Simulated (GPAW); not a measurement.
# Cu (Fm-3m) in GPAW: a series of runs, part 2 of 2

GPAW 26.7.0.

## (4) Optical spectrum, PBE

This run uses another cell than the first one, of 11.57 Å³/atom, 1.043 times its volume.

run.py reads:

```python
from ase import Atoms
from ase.dft.bandgap import bandgap
from ase.io import write
from gpaw import GPAW, PW
from gpaw.response.df import DielectricFunction

atoms = Atoms(['Cu'],
              cell=[[0.0, 1.795368762, 1.795368762],
                    [1.795368762, 0.0, 1.795368762],
                    [1.795368762, 1.795368762, 0.0]],
              scaled_positions=[[0.0, 0.0, 0.0]],
              pbc=True)

calc = GPAW(mode=PW(400),
            xc='PBE',
            kpts={'size': (10, 10, 10), 'gamma': True},
            occupations={'name': 'fermi-dirac', 'width': 0.05},
            nbands=14,
            convergence={'density': 1e-06},
            maxiter=150,
            txt='gpaw.txt')
atoms.calc = calc
energy = atoms.get_potential_energy()
calc.write('gs.gpw')
write('result.traj', atoms)
print(f'Energy: {energy:.6f} eV')
print('Fermi level:', round(calc.get_fermi_level(), 4), 'eV')
print(f'Gap: {bandgap(calc)[0]:.4f} eV, direct: {bandgap(calc, direct=True)[0]:.4f} eV')

dense = calc.fixed_density(kpts={'size': (32, 32, 32), 'gamma': True},
                           nbands=22, convergence={'bands': 16, 'eigenstates': 1e-7},
                           update_fermi_level=True, txt='dense.txt')
dense.write('dense.gpw', mode='all')

df = DielectricFunction('dense.gpw', frequencies={'type': 'nonlinear', 'domega0': 0.05, 'omega2': 10},
                        eta=0.1, ecut=50, nbands=16, rate='eta', txt='df.txt')
for direction in ['x']:
    df.get_dielectric_function(xc='RPA', direction=direction, filename=f'df_{direction}.csv')
```

Potentials or basis: GPAW PAW data sets (gpaw-data 1.2.1), pw.

On the command line:

```console
OMP_NUM_THREADS=1 python run.py
```

gpaw.txt:

```text
__  _  _
 | _ |_)|_||  |
 |__||  | ||/\| - 26.7.0

Input parameters:
  mode=PW(ecut=400.0),
  convergence={'density': 1e-06},
  kpts=MonkhorstPack(size=(10, 10, 10), gamma=True),
  maxiter=150,
  nbands=14,
  occupations=Occupations(name='fermi-dirac', width=0.05),
  xc=XC(name='PBE')

Diagonalizing LCAO Hamiltonian
Converting LCAO to pw mode

       Cu

Atoms  # Å, Bohr magnetons
|   | symbol |        x |        y |        z |    initial magnetic moments |
|---|--------|----------|----------|----------|-----------------------------|
| 0 |     Cu | 0.000000 | 0.000000 | 0.000000 | ( 0.0000,  0.0000,  0.0000) |

Unit cell  # Å
| periodic |        x |        y |        z |  lengths |    angles |
|----------|----------|----------|----------|----------|-----------|
|      yes | 0.000000 | 1.795369 | 1.795369 | 2.539035 | 60.000000 |
|      yes | 1.795369 | 0.000000 | 1.795369 | 2.539035 | 60.000000 |
|      yes | 1.795369 | 1.795369 | 0.000000 | 2.539035 | 60.000000 |

Number of symmetries: 48
Symmetry operations  # r_c * U_cc + t_c -> r_c
|    | kind |            matrix            |
|----|------|------------------------------|
|  0 |  σ   |  1, 0, 0,  1, 0,-1,  1,-1, 0 |
|  1 |  C2  |  1, 0, 0,  1,-1, 0,  1, 0,-1 |
|  2 |  E   |  1, 0, 0,  0, 1, 0,  0, 0, 1 |
|  3 |  σ   |  1, 0, 0,  0, 0, 1,  0, 1, 0 |
|  4 |  C4  |  1, 0,-1,  1, 0, 0,  1,-1, 0 |
|  5 |  S6  |  1, 0,-1,  1,-1, 0,  1, 0, 0 |
|  6 |  σ   |  1, 0,-1,  0, 1,-1,  0, 0,-1 |
|  7 |  C3  |  1, 0,-1,  0, 0,-1,  0, 1,-1 |
|  8 |  S6  |  1,-1, 0,  1, 0, 0,  1, 0,-1 |
|  9 |  C4  |  1,-1, 0,  1, 0,-1,  1, 0, 0 |
| 10 |  C3  |  1,-1, 0,  0,-1, 1,  0,-1, 0 |
| 11 |  σ   |  1,-1, 0,  0,-1, 0,  0,-1, 1 |
| 12 |  σ   |  0, 1, 0,  1, 0, 0,  0, 0, 1 |
| 13 |  C4  |  0, 1, 0,  0, 1,-1, -1, 1, 0 |
| 14 |  C3  |  0, 1, 0,  0, 0, 1,  1, 0, 0 |
| 15 |  S6  |  0, 1, 0, -1, 1, 0,  0, 1,-1 |
| 16 |  C2  |  0, 1,-1,  1, 0,-1,  0, 0,-1 |
| 17 |  σ   |  0, 1,-1,  0, 1, 0, -1, 1, 0 |
| 18 |  S4  |  0, 1,-1,  0, 0,-1,  1, 0,-1 |
| 19 |  C4  |  0, 1,-1, -1, 1, 0,  0, 1, 0 |
| 20 |  C3  |  0, 0, 1,  1, 0, 0,  0, 1, 0 |
| 21 |  σ   |  0, 0, 1,  0, 1, 0,  1, 0, 0 |
| 22 |  S6  |  0, 0, 1,  0,-1, 1, -1, 0, 1 |
| 23 |  C4  |  0, 0, 1, -1, 0, 1,  0,-1, 1 |
| 24 |  S4  |  0, 0,-1,  1, 0,-1,  0, 1,-1 |
| 25 |  C3  |  0, 0,-1,  0, 1,-1,  1, 0,-1 |
| 26 |  C2  |  0, 0,-1,  0,-1, 0, -1, 0, 0 |
| 27 |  S6  |  0, 0,-1, -1, 0, 0,  0,-1, 0 |
| 28 |  S4  |  0,-1, 1,  1,-1, 0,  0,-1, 0 |
| 29 |  C4  |  0,-1, 1,  0, 0, 1, -1, 0, 1 |
| 30 |  C2  |  0,-1, 1,  0,-1, 0,  1,-1, 0 |
| 31 |  σ   |  0,-1, 1, -1, 0, 1,  0, 0, 1 |
| 32 |  C3  |  0,-1, 0,  1,-1, 0,  0,-1, 1 |
| 33 |  S6  |  0,-1, 0,  0, 0,-1, -1, 0, 0 |
| 34 |  S4  |  0,-1, 0,  0,-1, 1,  1,-1, 0 |
| 35 |  C2  |  0,-1, 0, -1, 0, 0,  0, 0,-1 |
| 36 |  C2  | -1, 1, 0,  0, 1, 0,  0, 1,-1 |
| 37 |  S6  | -1, 1, 0,  0, 1,-1,  0, 1, 0 |
| 38 |  S4  | -1, 1, 0, -1, 0, 1, -1, 0, 0 |
| 39 |  C3  | -1, 1, 0, -1, 0, 0, -1, 0, 1 |
| 40 |  S6  | -1, 0, 1,  0, 0, 1,  0,-1, 1 |
| 41 |  C2  | -1, 0, 1,  0,-1, 1,  0, 0, 1 |
| 42 |  C3  | -1, 0, 1, -1, 1, 0, -1, 0, 0 |
| 43 |  S4  | -1, 0, 1, -1, 0, 0, -1, 1, 0 |
| 44 |  C2  | -1, 0, 0,  0, 0,-1,  0,-1, 0 |
| 45 |  i   | -1, 0, 0,  0,-1, 0,  0, 0,-1 |
| 46 |  σ   | -1, 0, 0, -1, 1, 0, -1, 0, 1 |
| 47 |  C2  | -1, 0, 0, -1, 0, 1, -1, 1, 0 |

BZ-sampling:
  Number of BZ points: 1000
  Number of IBZ points: 47

  Monkhorst-Pack size: [10, 10, 10]
  Monkhorst-Pack shift: [0.05, 0.05, 0.05]

K-points  # in reciprocal-cell coordinates
|     |                                coordinates |     weight |
|-----|--------------------------------------------|------------|
|   0 | (  0.00000000,   0.00000000,   0.00000000) | 0.00100000 |
|   1 | (  0.10000000,   0.10000000,   0.00000000) | 0.00600000 |
|   2 | (  0.10000000,   0.10000000,   0.10000000) | 0.00800000 |
|   3 | (  0.20000000,   0.10000000,   0.10000000) | 0.01200000 |
|   4 | (  0.20000000,   0.20000000,   0.00000000) | 0.00600000 |
|   5 | (  0.20000000,   0.20000000,   0.10000000) | 0.02400000 |
|   6 | (  0.20000000,   0.20000000,   0.20000000) | 0.00800000 |
|   7 | (  0.30000000,   0.20000000,   0.10000000) | 0.02400000 |
|   8 | (  0.30000000,   0.20000000,   0.20000000) | 0.02400000 |
|   9 | (  0.30000000,   0.30000000,   0.00000000) | 0.00600000 |
| ... |                                            |            |
|  46 | (  0.50000000,   0.50000000,   0.50000000) | 0.00400000 |

Plane wave coefficients: 222
Cutoff: 400.0 eV

Spin-components: 1 (collinear spins)
Bands:           14
Projectors:      6
Spin-degeneracy: 2
Datatype:        complex128

Parallelization:
  kpt:    1
  domain: 1
  band:   1

Density:
  Valence electrons: 11.0
  Components: 1
  Grid points: [12 12 12]
  Charge: 0.0  # |e|

Potential:
  Grid points: [12 12 12]

species:
  Cu:
    name:    Copper
    Z:       29.0
    valence: 11
    core:    18
    charge:  0.0  # [|e|]
    compensation charges:
      type: gauss
      rc: 0.33  # [Å]
      lmax: 2
    cutoffs:
      filter: 2.06  # [Å]
      core: 2.43  # [Å]
    projectors
    | kind |    occ | energy [eV] | rcut [Å] |
    |------|--------|-------------|----------|
    |   4s |  1.000 |      -4.609 |    1.164 |
    |   4p |  0.000 |      -0.698 |    1.164 |
    |   3d | 10.000 |      -5.039 |    1.058 |
    |    s |        |      22.603 |    1.164 |
    |    p |        |      26.513 |    1.164 |
    |    d |        |      22.172 |    1.058 |

    Using partial waves for Cu as LCAO basis

Reference energy: -45021.451841  # eV

eigensolver:
  PPCG
  Converge bands: occupied
  niter=2

density mixing:
  MSR1-Mixer
  Pratt-step length: 0.05
  Maximum mixing coefficient: 0.75
  Old densities: 10
  SVD Regularization: 0.005
  Good broyden scale: 1.0
  Trust region scale: 1.0
  Backstep threshold: 4.0
  History deletion threshold: 6.0
  Fourier metric: weight=20.0, sigma=0.015

occupation numbers:
  Fermi-Dirac:
    width: 0.0500  # eV

poisson solver:
  ecut: 3200.0  # eV

xc functional:
  name: PBE with 2 nearest neighbor stencil

convergence criteria:
- Maximum integral of absolute [dens]ity change: 1e-06 electrons / valence electron
- Maximum [total energy] change in last 3 cyles: 0.0005 eV / valence electron
- Maximum integral of absolute [eigenst]ate change: 4e-08 eV^2 / valence electron
maximum number of iterations: 150

SCF iterations
|iter     | |      energy | eigst |  dens |
|---------|-|-------------|-------|-------|
|iter:   1| |   -4.491344 | -0.56 |       |
|iter:   2| |   -4.119666 | -3.16 | -0.89 |
|iter:   3| |   -3.538398 | -2.22 | -0.99 |
|iter:   4| |   -3.527798 | -4.36 | -1.76 |
|iter:   5| |   -3.520770 | -3.70 | -1.95 |
|iter:   6| |   -3.520776 | -6.94 | -3.48 |
|iter:   7| |   -3.520772c| -6.75 | -3.65 |
|iter:   8| |   -3.520772c| -8.36c| -4.93 |
|iter:   9| |   -3.520772c| -8.15c| -5.18 |
|iter:  10| |   -3.520772c| -9.83c| -6.78c|

Converged in 10 steps
Energy contributions relative to reference atoms: (reference = -45021.451841)

Energy contributions:
  Kinetic:         -12.536015
  Coulomb:           9.839607
  Zero:              0.253863
  External:          0.000000
  Xc:               -1.075829
  Entropy:          -0.004795
  Spinorbit:         0.000000
  ----------------------------
  Free energy:      -3.523169
  Extrapolated:     -3.520772

dipole moment: (-7.840939, -7.840939, -7.840939)  # |e|*Ang

Fermi level: 8.205
Eigenvalues  # (at kpt = [0.000, 0.000, 0.000])
| band index |      eig [eV] | occ [0-2] |
|------------|---------------|-----------|
|          0 |        -1.227 |     2.000 |
|          1 |         5.244 |     2.000 |
|          2 |         5.244 |     2.000 |
|          3 |         5.244 |     2.000 |
|          4 |         6.088 |     2.000 |
|          5 |         6.088 |     2.000 |
|          6 |        31.496 |     0.000 |
|          7 |        34.044 |     0.000 |
|          8 |        34.044 |     0.000 |
|          9 |        34.044 |     0.000 |
|         10 |        36.293 |     0.000 |
|         11 |        36.293 |     0.000 |
|         12 |        36.293 |     0.000 |
|         13 |        40.135 |     0.000 |

No gap
No difference between direct/indirect transitions
# Writing to gs.gpw (mode='')
```

Hardware: 1 thread of Arm Neoverse V2, shared host.

Results:

- Free energy: -3.5232 eV
- Band gap on the k mesh: none (metal or under the smearing width)

Dielectric function (mean over the directions given):
```tsv
energy (eV)	real part	imaginary part
0.77	-112.43	31.88
1.66	-15.43	6.71
2.66	-4.74	6.92
3.69	-1.91	5.72
4.51	-0.92	5.85
5.53	-2.55	4.86
6.55	-1.51	3.13
7.38	-1.20	2.85
8.43	-0.88	2.17
9.47	-0.54	1.92
10.26	-0.29	1.59
11.31	0.02	1.55
12.30	0.21	1.52
13.24	0.12	1.45
14.22	0.15	1.34
15.26	0.08	1.30
16.21	-0.01	1.09
17.36	0.05	0.81
18.58	0.08	0.69
19.87	0.25	0.56
```

Caveat: the intraband term hangs on this k mesh; the long-wavelength limit can be off by several per cent where d states take part; independent-particle spectra lack excitons.

## (5) Optical spectrum, PBE

This run uses another cell than the first one, of 11.81 Å³/atom, 1.064 times its volume.

run.py: that of step 4 with these lines changed.

```diff
@@ -7,5 +7,5 @@
 atoms = Atoms(['Cu'],
-              cell=[[0.0, 1.795368762, 1.795368762],
-                    [1.795368762, 0.0, 1.795368762],
-                    [1.795368762, 1.795368762, 0.0]],
+              cell=[[0.0, 1.8075, 1.8075],
+                    [1.8075, 0.0, 1.8075],
+                    [1.8075, 1.8075, 0.0]],
               scaled_positions=[[0.0, 0.0, 0.0]],
```

Potentials or basis: GPAW PAW data sets (gpaw-data 1.2.1), pw.

On the command line:

```console
OMP_NUM_THREADS=1 python run.py
```

gpaw.txt:

```text
__  _  _
 | _ |_)|_||  |
 |__||  | ||/\| - 26.7.0

Input parameters:
  mode=PW(ecut=400.0),
  convergence={'density': 1e-06},
  kpts=MonkhorstPack(size=(10, 10, 10), gamma=True),
  maxiter=150,
  nbands=14,
  occupations=Occupations(name='fermi-dirac', width=0.05),
  xc=XC(name='PBE')

Diagonalizing LCAO Hamiltonian
Converting LCAO to pw mode

       Cu

Atoms  # Å, Bohr magnetons
|   | symbol |        x |        y |        z |    initial magnetic moments |
|---|--------|----------|----------|----------|-----------------------------|
| 0 |     Cu | 0.000000 | 0.000000 | 0.000000 | ( 0.0000,  0.0000,  0.0000) |

Unit cell  # Å
| periodic |        x |        y |        z |  lengths |    angles |
|----------|----------|----------|----------|----------|-----------|
|      yes | 0.000000 | 1.807500 | 1.807500 | 2.556191 | 60.000000 |
|      yes | 1.807500 | 0.000000 | 1.807500 | 2.556191 | 60.000000 |
|      yes | 1.807500 | 1.807500 | 0.000000 | 2.556191 | 60.000000 |

Number of symmetries: 48
Symmetry operations  # r_c * U_cc + t_c -> r_c
|    | kind |            matrix            |
|----|------|------------------------------|
|  0 |  σ   |  1, 0, 0,  1, 0,-1,  1,-1, 0 |
|  1 |  C2  |  1, 0, 0,  1,-1, 0,  1, 0,-1 |
|  2 |  E   |  1, 0, 0,  0, 1, 0,  0, 0, 1 |
|  3 |  σ   |  1, 0, 0,  0, 0, 1,  0, 1, 0 |
|  4 |  C4  |  1, 0,-1,  1, 0, 0,  1,-1, 0 |
|  5 |  S6  |  1, 0,-1,  1,-1, 0,  1, 0, 0 |
|  6 |  σ   |  1, 0,-1,  0, 1,-1,  0, 0,-1 |
|  7 |  C3  |  1, 0,-1,  0, 0,-1,  0, 1,-1 |
|  8 |  S6  |  1,-1, 0,  1, 0, 0,  1, 0,-1 |
|  9 |  C4  |  1,-1, 0,  1, 0,-1,  1, 0, 0 |
| 10 |  C3  |  1,-1, 0,  0,-1, 1,  0,-1, 0 |
| 11 |  σ   |  1,-1, 0,  0,-1, 0,  0,-1, 1 |
| 12 |  σ   |  0, 1, 0,  1, 0, 0,  0, 0, 1 |
| 13 |  C4  |  0, 1, 0,  0, 1,-1, -1, 1, 0 |
| 14 |  C3  |  0, 1, 0,  0, 0, 1,  1, 0, 0 |
| 15 |  S6  |  0, 1, 0, -1, 1, 0,  0, 1,-1 |
| 16 |  C2  |  0, 1,-1,  1, 0,-1,  0, 0,-1 |
| 17 |  σ   |  0, 1,-1,  0, 1, 0, -1, 1, 0 |
| 18 |  S4  |  0, 1,-1,  0, 0,-1,  1, 0,-1 |
| 19 |  C4  |  0, 1,-1, -1, 1, 0,  0, 1, 0 |
| 20 |  C3  |  0, 0, 1,  1, 0, 0,  0, 1, 0 |
| 21 |  σ   |  0, 0, 1,  0, 1, 0,  1, 0, 0 |
| 22 |  S6  |  0, 0, 1,  0,-1, 1, -1, 0, 1 |
| 23 |  C4  |  0, 0, 1, -1, 0, 1,  0,-1, 1 |
| 24 |  S4  |  0, 0,-1,  1, 0,-1,  0, 1,-1 |
| 25 |  C3  |  0, 0,-1,  0, 1,-1,  1, 0,-1 |
| 26 |  C2  |  0, 0,-1,  0,-1, 0, -1, 0, 0 |
| 27 |  S6  |  0, 0,-1, -1, 0, 0,  0,-1, 0 |
| 28 |  S4  |  0,-1, 1,  1,-1, 0,  0,-1, 0 |
| 29 |  C4  |  0,-1, 1,  0, 0, 1, -1, 0, 1 |
| 30 |  C2  |  0,-1, 1,  0,-1, 0,  1,-1, 0 |
| 31 |  σ   |  0,-1, 1, -1, 0, 1,  0, 0, 1 |
| 32 |  C3  |  0,-1, 0,  1,-1, 0,  0,-1, 1 |
| 33 |  S6  |  0,-1, 0,  0, 0,-1, -1, 0, 0 |
| 34 |  S4  |  0,-1, 0,  0,-1, 1,  1,-1, 0 |
| 35 |  C2  |  0,-1, 0, -1, 0, 0,  0, 0,-1 |
| 36 |  C2  | -1, 1, 0,  0, 1, 0,  0, 1,-1 |
| 37 |  S6  | -1, 1, 0,  0, 1,-1,  0, 1, 0 |
| 38 |  S4  | -1, 1, 0, -1, 0, 1, -1, 0, 0 |
| 39 |  C3  | -1, 1, 0, -1, 0, 0, -1, 0, 1 |
| 40 |  S6  | -1, 0, 1,  0, 0, 1,  0,-1, 1 |
| 41 |  C2  | -1, 0, 1,  0,-1, 1,  0, 0, 1 |
| 42 |  C3  | -1, 0, 1, -1, 1, 0, -1, 0, 0 |
| 43 |  S4  | -1, 0, 1, -1, 0, 0, -1, 1, 0 |
| 44 |  C2  | -1, 0, 0,  0, 0,-1,  0,-1, 0 |
| 45 |  i   | -1, 0, 0,  0,-1, 0,  0, 0,-1 |
| 46 |  σ   | -1, 0, 0, -1, 1, 0, -1, 0, 1 |
| 47 |  C2  | -1, 0, 0, -1, 0, 1, -1, 1, 0 |

BZ-sampling:
  Number of BZ points: 1000
  Number of IBZ points: 47

  Monkhorst-Pack size: [10, 10, 10]
  Monkhorst-Pack shift: [0.05, 0.05, 0.05]

K-points  # in reciprocal-cell coordinates
|     |                                coordinates |     weight |
|-----|--------------------------------------------|------------|
|   0 | (  0.00000000,   0.00000000,   0.00000000) | 0.00100000 |
|   1 | (  0.10000000,   0.10000000,   0.00000000) | 0.00600000 |
|   2 | (  0.10000000,   0.10000000,   0.10000000) | 0.00800000 |
|   3 | (  0.20000000,   0.10000000,   0.10000000) | 0.01200000 |
|   4 | (  0.20000000,   0.20000000,   0.00000000) | 0.00600000 |
|   5 | (  0.20000000,   0.20000000,   0.10000000) | 0.02400000 |
|   6 | (  0.20000000,   0.20000000,   0.20000000) | 0.00800000 |
|   7 | (  0.30000000,   0.20000000,   0.10000000) | 0.02400000 |
|   8 | (  0.30000000,   0.20000000,   0.20000000) | 0.02400000 |
|   9 | (  0.30000000,   0.30000000,   0.00000000) | 0.00600000 |
| ... |                                            |            |
|  46 | (  0.50000000,   0.50000000,   0.50000000) | 0.00400000 |

Plane wave coefficients: 228
Cutoff: 400.0 eV

Spin-components: 1 (collinear spins)
Bands:           14
Projectors:      6
Spin-degeneracy: 2
Datatype:        complex128

Parallelization:
  kpt:    1
  domain: 1
  band:   1

Density:
  Valence electrons: 11.0
  Components: 1
  Grid points: [12 12 12]
  Charge: 0.0  # |e|

Potential:
  Grid points: [12 12 12]

species:
  Cu:
    name:    Copper
    Z:       29.0
    valence: 11
    core:    18
    charge:  0.0  # [|e|]
    compensation charges:
      type: gauss
      rc: 0.33  # [Å]
      lmax: 2
    cutoffs:
      filter: 2.06  # [Å]
      core: 2.43  # [Å]
    projectors
    | kind |    occ | energy [eV] | rcut [Å] |
    |------|--------|-------------|----------|
    |   4s |  1.000 |      -4.609 |    1.164 |
    |   4p |  0.000 |      -0.698 |    1.164 |
    |   3d | 10.000 |      -5.039 |    1.058 |
    |    s |        |      22.603 |    1.164 |
    |    p |        |      26.513 |    1.164 |
    |    d |        |      22.172 |    1.058 |

    Using partial waves for Cu as LCAO basis

Reference energy: -45021.451841  # eV

eigensolver:
  PPCG
  Converge bands: occupied
  niter=2

density mixing:
  MSR1-Mixer
  Pratt-step length: 0.05
  Maximum mixing coefficient: 0.75
  Old densities: 10
  SVD Regularization: 0.005
  Good broyden scale: 1.0
  Trust region scale: 1.0
  Backstep threshold: 4.0
  History deletion threshold: 6.0
  Fourier metric: weight=20.0, sigma=0.015

occupation numbers:
  Fermi-Dirac:
    width: 0.0500  # eV

poisson solver:
  ecut: 3200.0  # eV

xc functional:
  name: PBE with 2 nearest neighbor stencil

convergence criteria:
- Maximum integral of absolute [dens]ity change: 1e-06 electrons / valence electron
- Maximum [total energy] change in last 3 cyles: 0.0005 eV / valence electron
- Maximum integral of absolute [eigenst]ate change: 4e-08 eV^2 / valence electron
maximum number of iterations: 150

SCF iterations
|iter     | |      energy | eigst |  dens |
|---------|-|-------------|-------|-------|
|iter:   1| |   -4.488564 | -0.52 |       |
|iter:   2| |   -4.116207 | -3.16 | -0.89 |
|iter:   3| |   -3.543852 | -2.21 | -0.99 |
|iter:   4| |   -3.533926 | -4.42 | -1.77 |
|iter:   5| |   -3.527049 | -3.75 | -1.94 |
|iter:   6| |   -3.527056 | -6.89 | -3.50 |
|iter:   7| |   -3.527052c| -6.79 | -3.68 |
|iter:   8| |   -3.527051c| -8.33c| -4.94 |
|iter:   9| |   -3.527051c| -8.25c| -5.22 |
|iter:  10| |   -3.527051c| -9.92c| -6.68c|

Converged in 10 steps
Energy contributions relative to reference atoms: (reference = -45021.451841)

Energy contributions:
  Kinetic:         -13.132005
  Coulomb:          10.293711
  Zero:              0.253023
  External:          0.000000
  Xc:               -0.939442
  Entropy:          -0.004675
  Spinorbit:         0.000000
  ----------------------------
  Free energy:      -3.529389
  Extrapolated:     -3.527051

dipole moment: (-7.887645, -7.887645, -7.887645)  # |e|*Ang

Fermi level: 7.946
Eigenvalues  # (at kpt = [0.000, 0.000, 0.000])
| band index |      eig [eV] | occ [0-2] |
|------------|---------------|-----------|
|          0 |        -1.333 |     2.000 |
|          1 |         5.047 |     2.000 |
|          2 |         5.047 |     2.000 |
|          3 |         5.047 |     2.000 |
|          4 |         5.865 |     2.000 |
|          5 |         5.865 |     2.000 |
|          6 |        31.052 |     0.000 |
|          7 |        33.447 |     0.000 |
|          8 |        33.447 |     0.000 |
|          9 |        33.447 |     0.000 |
|         10 |        35.697 |     0.000 |
|         11 |        35.697 |     0.000 |
|         12 |        35.697 |     0.000 |
|         13 |        39.532 |     0.000 |

No gap
No difference between direct/indirect transitions
# Writing to gs.gpw (mode='')
```

What came out:

```yaml
Free_energy: -3.5294 eV
Band_gap_on_the_k_mesh: none (metal or under the smearing width)
```

Dielectric function (mean over the directions given):
| energy (eV) | real part | imaginary part |
| --- | --- | --- |
| 0.67 | -148.45 | 48.10 |
| 1.26 | -36.29 | 7.86 |
| 1.89 | -10.67 | 8.59 |
| 2.54 | -5.66 | 7.20 |
| 3.17 | -2.81 | 6.75 |
| 3.76 | -1.42 | 5.74 |
| 4.44 | -0.92 | 5.84 |
| 5.01 | -2.59 | 6.27 |
| 5.68 | -2.51 | 4.17 |
| 6.31 | -1.64 | 3.37 |
| 6.87 | -0.84 | 2.93 |
| 7.55 | -0.93 | 2.67 |
| 8.16 | -0.95 | 2.37 |
| 8.80 | -0.62 | 2.21 |
| 9.47 | -0.55 | 1.77 |
| 10.16 | -0.27 | 1.55 |
| 10.78 | -0.02 | 1.51 |
| 11.41 | 0.00 | 1.41 |
| 12.08 | 0.21 | 1.52 |
| 12.65 | 0.17 | 1.45 |
| 13.36 | 0.15 | 1.40 |
| 13.97 | 0.13 | 1.32 |
| 14.61 | 0.09 | 1.36 |
| 15.26 | 0.01 | 1.26 |
| 15.94 | -0.01 | 1.08 |
| 16.64 | 0.07 | 1.01 |
| 17.36 | 0.11 | 0.87 |
| 18.12 | 0.09 | 0.76 |
| 18.90 | 0.16 | 0.67 |
| 19.87 | 0.25 | 0.55 |

Caveat: the intraband term hangs on this k mesh; the long-wavelength limit can be off by several per cent where d states take part; independent-particle spectra lack excitons.

## (6) Overview

```csv
cell,gap on the mesh (eV)
"Fm-3m, 11.1 Å³/atom",none
"Fm-3m, 11.34 Å³/atom",none
"Fm-3m, 11.57 Å³/atom",none
"Fm-3m, 11.81 Å³/atom",none
```

Alike in all rows: task optical spectrum; level PBE; potentials or basis GPAW PAW data sets (gpaw-data 1.2.1), pw; no spin polarisation; k mesh 10 × 10 × 10; cutoff (eV) 400; smearing fermi-dirac 0.05 eV.

Every run on the cell as given and a fine mesh finds a metal.

Caveats: the intraband term hangs on this k mesh; the long-wavelength limit can be off by several per cent where d states take part; independent-particle spectra lack excitons.

Total energies depend on the potentials used, so only differences within one code and one set of settings carry meaning.
